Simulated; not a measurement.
# Fe (bcc type): how the settings move a single-point run

Aim: see which settings change the result for Fe (bcc type), by how much, and at what cost.

Computed with an electronic-structure code (reference: DFT, PBE, PAW with the program's default frozen-core files, scalar-relativistic, unless a step's input says otherwise).

1 further run of the same task is left out (it didn't finish).

## (1) The structure to begin with

Symmetry: Im-3m, No. 229, cubic system. Conventional cell: a = 2.831 Å, b = 2.831 Å, c = 2.831 Å, α = 90.00°, β = 90.00°, γ = 90.00°. Fe (site symmetry m-3m) has 8 Fe at 2.45 Å as nearest neighbours.

Structure file:

```cif
data_structure
_symmetry_space_group_name_H-M 'P 1'
_symmetry_Int_Tables_number 1
_cell_length_a 2.8314
_cell_length_b 2.8314
_cell_length_c 2.8314
_cell_angle_alpha 90.000
_cell_angle_beta 90.000
_cell_angle_gamma 90.000
_cell_volume 22.70
loop_
_atom_site_label
_atom_site_type_symbol
_atom_site_fract_x
_atom_site_fract_y
_atom_site_fract_z
_atom_site_occupancy
Fe1 Fe 0.00000 0.00000 0.00000 1
Fe2 Fe 0.50000 0.50000 0.50000 1
```

## (2) Baseline

The input, input.yaml:

```yaml
crystal:
  lattice:
    - [2.8313533229, 0.0, 0.0]
    - [0.0, 2.8313533229, 0.0]
    - [0.0, 0.0, 2.8313533229]
  atoms:
    - { symbol: Fe, position: [0.0, 0.0, 0.0], spin: 2.5 }
    - { symbol: Fe, position: [0.5, 0.5, 0.5], spin: 2.5 }
magnetization:
  spin_polarized: true
kpoints:
  mp_grid: { grid: [14, 14, 14] }
scf:
  occupations: { method: fermi_dirac, width: 0.1 }
hamiltonian:
  xc: pbe
  pseudopotentials: { kind: paw }
output:
  forces: true
  stress: true
  eigenvalues: true
```

On the command line:

```console
dft run input.yaml --threads 3 --pin off --max-ram 9216MiB --backend cpu --events-out ev --progress --plain --runs-dir out
```

## (3) A run with other settings

input.yaml: that of step 2 with these lines changed.

```diff
@@ -14,2 +14,3 @@
   occupations: { method: fermi_dirac, width: 0.1 }
+  lower_state_search: full
 hamiltonian:
@@ -17,2 +18,3 @@
   pseudopotentials: { kind: paw }
+  dispersion: d3bj
 output:
@@ -21 +23,3 @@
   eigenvalues: true
+basis:
+  xc_grid: 3
```

(Steps that only read results are left out.)

What does the calculation give? Wanted: for each run, ending; energy change.

As calculated:

| run | ending | energy change | cycles | time |
| --- | --- | --- | --- | --- |
| reference | converged | - | 9 | 6.3 s |
| 1: lower_state_search full, dispersion d3bj, xc_grid 3 | timeout | - | 13 | 2.2 min |

Residual by cycle in the longest SCF loop of each run; runs are numbered as in the table. The quantity is the density residual dr2, in eV.

| cycle | reference | run 1 |
| --- | --- | --- |
| 1 | 2.83 | 9.3e-9 |
| 2 | 0.347 | 4.9e-9 |
| 3 | 0.011 | - |
| 4 | 0.0442 | - |
| 5 | 0.00199 | - |
| 6 | 3.4e-5 | - |
| 7 | 2.3e-7 | - |
| 8 | 3.2e-8 | - |
| 9 | 2.8e-8 | - |

What this shows: With the changed search for lower states, dispersion term and numerical grids the run ends out of time, 13 SCF cycles. 1 of the 1 altered inputs did not end normally.

**Sources of the measured values.**

The phase is α-iron, space group Im-3m, stable at ambient pressure up to 911 °C and ferromagnetic below its Curie point. Values from reference works are called compiled below; they set the scale and are not fine tests.

The lattice constant is 2.83873 ± 0.00010 Å at room temperature and 4.2 GPa, from Rietveld refinement of neutron diffraction [2]. The bcc iron had formed by decomposition of a deuteride and made up just under half of the sample by mass [2]. A calculation should be compared at that pressure, since the lattice constant is larger at ambient pressure. In a 44 nm epitaxial film on MgO(001), EXAFS gives a nearest-neighbour distance of 2.467 ± 0.004 Å, with a general statistical error of 0.01 Å for such distances [5]. This is slightly below the usual bulk distance at ambient pressure.

The compiled room-temperature elastic constants are C₁₁ = 237, C₁₂ = 141 and C₄₄ = 116 GPa [1]. Polycrystalline iron has a Young's modulus of 213 GPa and a shear modulus of 83 GPa [8], which call for an orientational average of the calculated constants.

The compiled cohesive energy is 4.28 eV per atom at 0 K, relative to neutral ground-state atoms [7]. The α–γ transition at 911 °C takes up 0.90 kJ/mol [12]. It starts from paramagnetic iron, as the Curie point is 770 °C [10], so it does not measure the energy difference between ferromagnetic bcc and fcc iron at zero kelvin.

The same neutron refinement gives a moment of 2.1 ± 1.1 μB per atom [2], too uncertain to test a calculation; the usual value is roughly 2.2 μB. The compiled hyperfine field, from ⁵⁷Fe Mössbauer spectroscopy at 298 K, has a magnitude of 33.04 ± 0.03 T [3]; its sign is negative. The compiled spin-wave stiffness is 281 meV Å², one of several literature values between 266 and 310 meV Å² listed there [11], and the anisotropy constant K₁ is 4.8 × 10⁴ J/m³ at room temperature [9].

Low-temperature calorimetry gives a compiled electronic specific heat coefficient of 5.0 mJ/(mol K²) and a Debye temperature of 464 K [6]. The former includes many-body enhancement and so exceeds what the bare band density of states gives.

Valence-band photoemission at normal emission from epitaxial Fe on ZnSe(001) shows overlapping structures 0.3 and 0.8 eV below the Fermi level, and a further peak at 2.6 eV that is clear above two monolayers [13]. Earlier work on bulk Fe(001), quoted there, places the majority-spin features near Γ at 0.7 and 2.3 eV, and assigns a feature at 0.3 eV to minority spin [13]. Angular integration and photon energy may account for part of the difference. These are peak positions, not exact band energies at Γ, and correlation narrows the measured d bands relative to Kohn–Sham bands.

For the pure metal, the Fe 2p₃/₂ binding energy and the L₃ absorption edge both lie at 707.2 ± 0.1 eV [4]. Both involve a core hole, so neither should be compared with a ground-state core eigenvalue.

Sources

[1] a printed reference work, on elastic constants and waves in cubic crystals
[2] "Hexagonal Close-packed Iron Hydride behind the Conventional Phase Diagram" (2019, doi:10.1038/s41598-019-48817-7)
[3] a printed reference work, on Moessbauer parameters of iron-bearing minerals
[4] "Chemical Interaction and Electronic Structure in a Compositionally Complex Alloy: a Case Study by means of X-ray Absorption and X-ray Photoelectron Spectroscopy" (2020, arXiv:2009.11398)
[5] "Crystal structure and local ordering in epitaxial Fe$_{100-x}$Ga$_x$/MgO(001) films" (2018, arXiv:1802.08740)
[6] a printed reference work, on low temperature specific heats of metals
[7] a printed reference work, on covalent crystals and cohesive energies of elements
[8] a printed reference work, on elastic moduli of polycrystals and temperature coefficients
[9] a printed reference work, on magnetic properties of transition metals for spintronics
[10] a printed reference work, on magnetic properties of alloys, antiferromagnets and ferromagnetic elements
[11] a printed reference work, on exchange stiffness and micromagnetic parameters of ferromagnets
[12] a printed reference work, on enthalpies of phase change and heat capacities
[13] "Interface bonding of a ferromagnetic/semiconductor junction : a photoemission study of Fe/ZnSe(001)" (2006, arXiv:cond-mat/0601710)

Of two timed runs behind this (inputs of 2 atoms; 1 unconverged or failed), the shorter lasted 6.3 s of wall time and the longer 2.2 min, on 3 threads of Arm Neoverse N1. The hosts were shared, and the program was a development build.
